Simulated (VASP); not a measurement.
# Si2N2O (Sinoite) (Cmc2_1) in VASP: a series of runs, part 3 of 3

VASP 6.6.1.

## (5) Dielectric tensor, PBEsol

INCAR

```
ALGO     = Normal         # electronic algorithm
EDIFF    = 1E-8           # SCF threshold, eV
ENCUT    = 520            # plane-wave cutoff, eV
GGA      = PS             # functional
ISIF     = 2              # what is computed and relaxed
ISMEAR   = 0              # smearing method
LASPH    = T              # aspherical terms in the spheres
LCHARG   = F              # write CHGCAR
LEPSILON = T              # dielectric tensor by DFPT
LREAL    = F              # projectors in reciprocal space
LWAVE    = F              # write WAVECAR
NELM     = 100            # most SCF steps
PREC     = Accurate       # precision mode
SIGMA    = 0.01           # smearing width, eV
```

KPOINTS

```
k-points
0
Gamma
  5 5 5
```

POSCAR

```
Si2N2O
1.0
    4.4345000000     -2.7465000000      0.0000000000
    4.4345000000      2.7465000000      0.0000000000
    0.0000000000      0.0000000000      4.8490000000
Si O N
4 2 4
Direct
    0.0278000000      0.3338000000      0.2310000000
    0.9722000000      0.6662000000      0.7310000000
    0.6662000000      0.9722000000      0.2310000000
    0.3338000000      0.0278000000      0.7310000000
    0.7875000000      0.2125000000      0.2700000000
    0.2125000000      0.7875000000      0.7700000000
    0.0913000000      0.3441000000      0.8760000000
    0.9087000000      0.6559000000      0.3760000000
    0.6559000000      0.9087000000      0.8760000000
    0.3441000000      0.0913000000      0.3760000000
```

Potentials or basis: VASP PAW PBE potentials, release 64 (Si, O, N).

Started as:

```bash
> cat potpaw_PBE.64/Si/POTCAR potpaw_PBE.64/O/POTCAR potpaw_PBE.64/N/POTCAR > POTCAR
> mpirun -np 1 vasp_std > vasp.out
```

OUTCAR:

```text
EDIFF = 1E-8
   ENCUT = 520
   GGA = PS
   ISIF = 2
   ISMEAR = 0
   LASPH = T
   LEPSILON = T
   LREAL = F
   NELM = 100
   PREC = Accurate

 Found     27 irreducible k-points:

 Following reciprocal coordinates:
            Coordinates               Weight
  0.000000  0.000000  0.000000      1.000000
  0.200000 -0.000000  0.000000      4.000000
  0.400000  0.000000  0.000000      4.000000
  0.200000  0.200000  0.000000      2.000000
  0.400000  0.200000  0.000000      4.000000
 -0.400000  0.200000  0.000000      4.000000
   k-points           NKPTS =     27   k-points in BZ     NKDIM =     27   number of bands    NBANDS=     30
   number of dos      NEDOS =    301   number of ions     NIONS =     10
   total plane-waves  NPLWV =  57600
   dimension x,y,z NGX =    40 NGY =   40 NGZ =   36
   dimension x,y,z NGXF=    80 NGYF=   80 NGZF=   72
   ions per type =               4   2   4
   NGX,Y,Z   is equivalent  to a cutoff of  12.75, 12.75, 12.34 a.u.
   NGXF,Y,Z  is equivalent  to a cutoff of  25.50, 25.50, 24.68 a.u.
[... 354 lines left out ...]
  z    -1.03580    -3.29831     3.81344     0.00000     0.00000     0.00000

 PIEZOELECTRIC TENSOR (including local field effects)  for field in x, y, z        (C/m^2)
          XX          YY          ZZ          XY          YZ          ZX
  --------------------------------------------------------------------------------
  x     0.00000     0.00000     0.00000     0.00000     0.00000    -0.15823
  y     0.00000     0.00000     0.00000     0.00000    -0.44701     0.00000
  z    -0.14050    -0.44740     0.51727     0.00000     0.00000     0.00000

 BORN EFFECTIVE CHARGES (including local field effects) (in |e|, cummulative output)
 ---------------------------------------------------------------------------------
 ion    1
    1     3.29385    -0.02255    -0.01426
    2     0.37109     3.29195     0.03655
    3     0.11489     0.00617     3.38465
 ion    2
    1     3.29385    -0.02255     0.01426
    2     0.37109     3.29195    -0.03655
    3    -0.11489    -0.00617     3.38465
 ion    3
    1     3.29385     0.02255     0.01426
    2    -0.37109     3.29195     0.03655
    3    -0.11489     0.00617     3.38465
 ion    4
    1     3.29385     0.02255    -0.01426
    2    -0.37109     3.29195    -0.03655
    3     0.11489    -0.00617     3.38465
 ion    5
[... 8 lines left out ...]
    1    -1.55420    -0.51584     0.31027
    2    -0.52050    -2.68457    -0.07225
    3     0.22104    -0.10932    -2.75842
 ion    8
    1    -1.55420    -0.51584    -0.31027
    2    -0.52050    -2.68457     0.07225
    3    -0.22104     0.10932    -2.75842
 ion    9
    1    -1.55420     0.51584    -0.31027
    2     0.52050    -2.68457    -0.07225
    3    -0.22104    -0.10932    -2.75842
 ion   10
    1    -1.55420     0.51584     0.31027
    2     0.52050    -2.68457     0.07225
    3     0.22104     0.10932    -2.75842
```

OSZICAR:

```text
N       E                     dE             d eps       ncg     rms          rms(c)
DAV:   1     0.263038861491E+03    0.26304E+03   -0.24375E+04  1620   0.147E+03
DAV:   2    -0.762930025375E+02   -0.33933E+03   -0.32857E+03  2204   0.313E+02
DAV:   3    -0.957530409917E+02   -0.19460E+02   -0.19379E+02  1938   0.842E+01
DAV:   4    -0.960784475442E+02   -0.32541E+00   -0.32480E+00  1994   0.116E+01
[... 11 lines left out ...]
RMM:   8    -0.903838166786E+00   -0.25861E-03   -0.23634E-06  2792   0.865E-03    0.108E-03
RMM:   9    -0.903874001270E+00   -0.35834E-04   -0.36248E-07  2929   0.206E-03    0.350E-04
RMM:  10    -0.903878579858E+00   -0.45786E-05   -0.27597E-07  2895   0.101E-03    0.182E-04
RMM:  11    -0.903877967688E+00    0.61217E-06   -0.35491E-07  2823   0.719E-04    0.349E-05
RMM:  12    -0.903876492218E+00    0.14755E-05   -0.20323E-07  2573   0.525E-04    0.156E-05
RMM:  13    -0.903876534230E+00   -0.42012E-07   -0.43753E-07  2332   0.502E-04    0.537E-06
```

stdout:

```text
POSCAR found type information on POSCAR SiO N
 POSCAR found :  3 types and      10 ions
 scaLAPACK will be used
 -----------------------------------------------------------------------------
|                                                                             |
[... 28 lines left out ...]
 dielectric tensor                  component  3 :     0.022    -0.024     3.704
 Linear response to external field, progress :
  Direction:   1
 dielectric tensor                  component  1 :     3.175     0.102     0.000
 Linear response to external field, progress :
  Direction:   2
 dielectric tensor                  component  2 :     0.103     3.419    -0.000
 Linear response to external field, progress :
  Direction:   3
 dielectric tensor                  component  3 :     0.021    -0.023     3.567
 Born effective charges drift removed
```

Run time: 10 min. Hardware: 1 thread of Intel Xeon 6975P-C (Granite Rapids), shared host; peak memory 0.54 GiB.

The run converged, but some of its settings lie outside the range that counts as converged, so its numbers aren't taken as properties of the crystal.

What came out:

| Property | Result |
| --- | --- |
| Band gap on the k mesh | 5.10 eV, direct |
| Electronic dielectric tensor (diagonal) | 3.17, 3.42, 3.57 |
| Born charges (mean of the diagonal) | Si +3.32; O -1.98; N -2.33 e |

Caveat: the PAW data sets were made with another functional, which shifts forces and pressure a little.

## (6) Dielectric tensor, PBEsol

INCAR is that of step 5.

KPOINTS

```
k-points
0
Gamma
  6 6 5
```

POSCAR is that of step 5.

Potentials or basis: VASP PAW PBE potentials, release 64 (Si, O, N).

Started as:

```bash
> cat potpaw_PBE.64/Si/POTCAR potpaw_PBE.64/O/POTCAR potpaw_PBE.64/N/POTCAR > POTCAR
> mpirun -np 1 vasp_std > vasp.out
```

OUTCAR:

```text
EDIFF = 1E-8
   ENCUT = 520
   GGA = PS
   ISIF = 2
   ISMEAR = 0
   LASPH = T
   LEPSILON = T
   LREAL = F
   NELM = 100
   PREC = Accurate

 Found     39 irreducible k-points:

 Following reciprocal coordinates:
            Coordinates               Weight
  0.000000  0.000000  0.000000      1.000000
  0.166667  0.000000  0.000000      4.000000
  0.333333 -0.000000  0.000000      4.000000
  0.500000  0.000000  0.000000      2.000000
  0.166667  0.166667  0.000000      2.000000
  0.333333  0.166667  0.000000      4.000000
   k-points           NKPTS =     39   k-points in BZ     NKDIM =     39   number of bands    NBANDS=     30
   number of dos      NEDOS =    301   number of ions     NIONS =     10
   total plane-waves  NPLWV =  57600
   dimension x,y,z NGX =    40 NGY =   40 NGZ =   36
   dimension x,y,z NGXF=    80 NGYF=   80 NGZF=   72
   ions per type =               4   2   4
   NGX,Y,Z   is equivalent  to a cutoff of  12.75, 12.75, 12.34 a.u.
   NGXF,Y,Z  is equivalent  to a cutoff of  25.50, 25.50, 24.68 a.u.
 SYSTEM =  unknown system
   PREC   = accura    normal or accurate (medium, high low for compatibility)
   ISTART =      0    job   : 0-new  1-cont  2-samecut
   ICHARG =      2    charge: 1-file 2-atom 10-const
   ISPIN  =      1    spin polarized calculation?
   LNONCOLLINEAR =      F non collinear calculations
   LSORBIT =      F    spin-orbit coupling
   LASPH  =      T    aspherical Exc in radial PAW
   ENCUT  =  520.0 eV  38.22 Ry    6.18 a.u.   9.70  9.70  9.02*2*pi/ulx,y,z
   NELM   =    100;   NELMIN=  2; NELMDL= -5     # of ELM steps
   EDIFF  = 0.1E-07   stopping-criterion for ELM
   LREAL  =      F    real-space projection
   EDIFFG = 0.1E-06   stopping-criterion for IOM
   NSW    =      0    number of steps for IOM
   IBRION =     -1    ionic relax: 0-MD 1-quasi-New 2-CG
   NFREE  =      0    steps in history (QN), initial steepest desc. (CG)
   ISIF   =      2    stress and relaxation
   ISYM   =      2    0-nonsym 1-usesym 2-fastsym
   POTIM  = 0.5000    time-step for ionic-motion
   TEBEG  =    0.0;   TEEND  =   0.0 temperature during run
   PSTRESS=    0.0 pullay stress
   NELECT =      48.0000    total number of electrons
   NUPDOWN=      -1.0000    fix difference up-down
   EMIN   =  10.00;   EMAX   =-10.00  energy-range for DOS
   EFERMI =   0.00;   METHOD = LEGACY
   ISMEAR =     0;   SIGMA  =   0.01  broadening in eV -4-tet -1-fermi 0-gaus
   EFERMI_NEDOS =   21; number of points for ismear=-14 and -15
[... 290 lines left out ...]

--------------------------------------- Ionic step        3  -------------------------------------------

 Free energy of the ion-electron system (eV)
  ---------------------------------------------------
  ---------------------------------------------------
  free energy    TOTEN  =        -0.90387692 eV

  energy without entropy =       -0.90387692

------------------------ aborting loop because EDIFF is reached ----------------------------------------

 PIEZOELECTRIC TENSOR FIELD DIRECTION 3  (e Angst)
 -----------------------------------------------------------------------------
    -1.03581  0.00000  0.00000           ( -0.08094  0.00000  0.00000)
     0.00000 -3.29830  0.00000           (  0.00000 -0.17752  0.00000)
     0.00000  0.00000  3.81346           (  0.00000  0.00000  0.17776)

 PIEZOELECTRIC TENSOR FIELD DIRECTION 3  (C/m^2)
 -----------------------------------------------------------------------------
    -0.14050  0.00000  0.00000
     0.00000 -0.44740  0.00000
     0.00000  0.00000  0.51728

 MACROSCOPIC STATIC DIELECTRIC TENSOR (including local field effects in DFT)
 ------------------------------------------------------
           3.174558     0.000000     0.000000
           0.000000     3.419155     0.000000
           0.000000     0.000000     3.566973
 ------------------------------------------------------

 PIEZOELECTRIC TENSOR (including local field effects)  for field in x, y, z        (e  Angst)
          XX          YY          ZZ          XY          YZ          ZX
  --------------------------------------------------------------------------------
  x     0.00000     0.00000     0.00000     0.00000     0.00000    -1.16649
  y     0.00000     0.00000     0.00000     0.00000    -3.29592     0.00000
  z    -1.03581    -3.29830     3.81346     0.00000     0.00000     0.00000

 PIEZOELECTRIC TENSOR (including local field effects)  for field in x, y, z        (C/m^2)
          XX          YY          ZZ          XY          YZ          ZX
  --------------------------------------------------------------------------------
  x     0.00000     0.00000     0.00000     0.00000     0.00000    -0.15823
  y     0.00000     0.00000     0.00000     0.00000    -0.44707     0.00000
  z    -0.14050    -0.44740     0.51728     0.00000     0.00000     0.00000

 BORN EFFECTIVE CHARGES (including local field effects) (in |e|, cummulative output)
 ---------------------------------------------------------------------------------
 ion    1
    1     3.29384    -0.02255    -0.01426
    2     0.37110     3.29199     0.03659
    3     0.11489     0.00616     3.38464
 ion    2
    1     3.29384    -0.02255     0.01426
    2     0.37110     3.29199    -0.03659
    3    -0.11489    -0.00616     3.38464
 ion    3
    1     3.29384     0.02255     0.01426
    2    -0.37110     3.29199     0.03659
    3    -0.11489     0.00616     3.38464
 ion    4
    1     3.29384     0.02255    -0.01426
    2    -0.37110     3.29199    -0.03659
    3     0.11489    -0.00616     3.38464
 ion    5
[... 8 lines left out ...]
    1    -1.55420    -0.51584     0.31026
    2    -0.52052    -2.68462    -0.07226
    3     0.22104    -0.10932    -2.75842
 ion    8
    1    -1.55420    -0.51584    -0.31026
    2    -0.52052    -2.68462     0.07226
    3    -0.22104     0.10932    -2.75842
 ion    9
    1    -1.55420     0.51584    -0.31026
    2     0.52052    -2.68462    -0.07226
    3    -0.22104    -0.10932    -2.75842
 ion   10
    1    -1.55420     0.51584     0.31026
    2     0.52052    -2.68462     0.07226
    3     0.22104     0.10932    -2.75842
```

stdout:

```text
POSCAR found type information on POSCAR SiO N
 POSCAR found :  3 types and      10 ions
 scaLAPACK will be used
 -----------------------------------------------------------------------------
|                                                                             |
[... 28 lines left out ...]
 dielectric tensor                  component  3 :     0.022    -0.018     3.704
 Linear response to external field, progress :
  Direction:   1
 dielectric tensor                  component  1 :     3.175     0.104     0.000
 Linear response to external field, progress :
  Direction:   2
 dielectric tensor                  component  2 :     0.104     3.419     0.000
 Linear response to external field, progress :
  Direction:   3
 dielectric tensor                  component  3 :     0.022    -0.018     3.567
 Born effective charges drift removed
```

It took 13 min on 1 thread of Intel Xeon 6975P-C (Granite Rapids), shared host; peak memory 0.59 GiB.

The run converged, but some of its settings lie outside the range that counts as converged, so its numbers aren't taken as properties of the crystal.

Results:

```yaml
Band_gap_on_the_k_mesh: 5.10 eV, direct
Electronic_dielectric_tensor_diagonal: 3.17, 3.42, 3.57
Born_charges_mean_of_the_diagonal: Si +3.32; O -1.98; N -2.33 e
```

Caveat: the PAW data sets were made with another functional, which shifts forces and pressure a little; an odd mesh through Γ misses points on the zone boundary, where band edges often lie.

## (7) Dielectric tensor, PBEsol

Edit INCAR of step 6 so:

```diff
@@ -2,3 +2,3 @@
 EDIFF    = 1E-8           # SCF threshold, eV
-ENCUT    = 520            # plane-wave cutoff, eV
+ENCUT    = 460            # plane-wave cutoff, eV
 GGA      = PS             # functional
```

KPOINTS

```
k-points
0
Gamma
  7 7 7
```

POSCAR is that of step 6.

Potentials or basis: VASP PAW PBE potentials, release 64 (Si, O, N).

Started as:

```bash
> cat potpaw_PBE.64/Si/POTCAR potpaw_PBE.64/O/POTCAR potpaw_PBE.64/N/POTCAR > POTCAR
> mpirun -np 1 vasp_std > vasp.out
```

OUTCAR:

```text
EDIFF = 1E-8
   ENCUT = 460
   GGA = PS
   ISIF = 2
   ISMEAR = 0
   LASPH = T
   LEPSILON = T
   LREAL = F
   NELM = 100
   PREC = Accurate

 Found     64 irreducible k-points:

 Following reciprocal coordinates:
            Coordinates               Weight
  0.000000  0.000000  0.000000      1.000000
  0.142857  0.000000  0.000000      4.000000
  0.285714  0.000000  0.000000      4.000000
  0.428571 -0.000000  0.000000      4.000000
  0.142857  0.142857  0.000000      2.000000
  0.285714  0.142857  0.000000      4.000000
   k-points           NKPTS =     64   k-points in BZ     NKDIM =     64   number of bands    NBANDS=     30
   number of dos      NEDOS =    301   number of ions     NIONS =     10
   total plane-waves  NPLWV =  46656
   dimension x,y,z NGX =    36 NGY =   36 NGZ =   36
   dimension x,y,z NGXF=    72 NGYF=   72 NGZF=   72
   ions per type =               4   2   4
   NGX,Y,Z   is equivalent  to a cutoff of  11.47, 11.47, 12.34 a.u.
   NGXF,Y,Z  is equivalent  to a cutoff of  22.95, 22.95, 24.68 a.u.
[... 354 lines left out ...]
  z    -1.03518    -3.29808     3.81210     0.00000     0.00000     0.00000

 PIEZOELECTRIC TENSOR (including local field effects)  for field in x, y, z        (C/m^2)
          XX          YY          ZZ          XY          YZ          ZX
  --------------------------------------------------------------------------------
  x     0.00000     0.00000     0.00000     0.00000     0.00000    -0.15818
  y     0.00000     0.00000     0.00000     0.00000    -0.44697     0.00000
  z    -0.14042    -0.44737     0.51709     0.00000     0.00000     0.00000

 BORN EFFECTIVE CHARGES (including local field effects) (in |e|, cummulative output)
 ---------------------------------------------------------------------------------
 ion    1
    1     3.29281    -0.02255    -0.01426
    2     0.37117     3.29112     0.03661
    3     0.11490     0.00614     3.38381
 ion    2
    1     3.29281    -0.02255     0.01426
    2     0.37117     3.29112    -0.03661
    3    -0.11490    -0.00614     3.38381
 ion    3
    1     3.29281     0.02255     0.01426
    2    -0.37117     3.29112     0.03661
    3    -0.11490     0.00614     3.38381
 ion    4
    1     3.29281     0.02255    -0.01426
    2    -0.37117     3.29112    -0.03661
    3     0.11490    -0.00614     3.38381
 ion    5
[... 8 lines left out ...]
    1    -1.55321    -0.51592     0.31035
    2    -0.52061    -2.68396    -0.07232
    3     0.22117    -0.10936    -2.75774
 ion    8
    1    -1.55321    -0.51592    -0.31035
    2    -0.52061    -2.68396     0.07232
    3    -0.22117     0.10936    -2.75774
 ion    9
    1    -1.55321     0.51592    -0.31035
    2     0.52061    -2.68396    -0.07232
    3    -0.22117    -0.10936    -2.75774
 ion   10
    1    -1.55321     0.51592     0.31035
    2     0.52061    -2.68396     0.07232
    3     0.22117     0.10936    -2.75774
```

It took 14 min on 1 thread of Intel Xeon 6975P-C (Granite Rapids), shared host; peak memory 0.75 GiB.

The run converged, but some of its settings lie outside the range that counts as converged, so its numbers aren't taken as properties of the crystal.

What came out:

```
Band gap on the k mesh                  : 5.10 eV, direct
Electronic dielectric tensor (diagonal) : 3.17, 3.42, 3.57
Born charges (mean of the diagonal)     : Si +3.32; O -1.98; N -2.33 e
```

Caveat: the cutoff is under 1.25 times the usual one of these potentials, so pressure, stress and relaxed cells hold a basis-set (Pulay) error; the PAW data sets were made with another functional, which shifts forces and pressure a little; an odd mesh through Γ misses points on the zone boundary, where band edges often lie.

## (8) For comparison

An earlier run on the cell as given: functional PBE; potentials or basis VASP PAW PBE potentials, release 64 (Si, O, N); cutoff 520 eV; k mesh 6 × 6 × 6; occupations fermi-dirac, width 0.05 eV; no spin polarisation.

- Pressure: 6.2 GPa
- Largest force: 2.204 eV/Å
- Band gap on the k mesh: 5.21 eV, direct
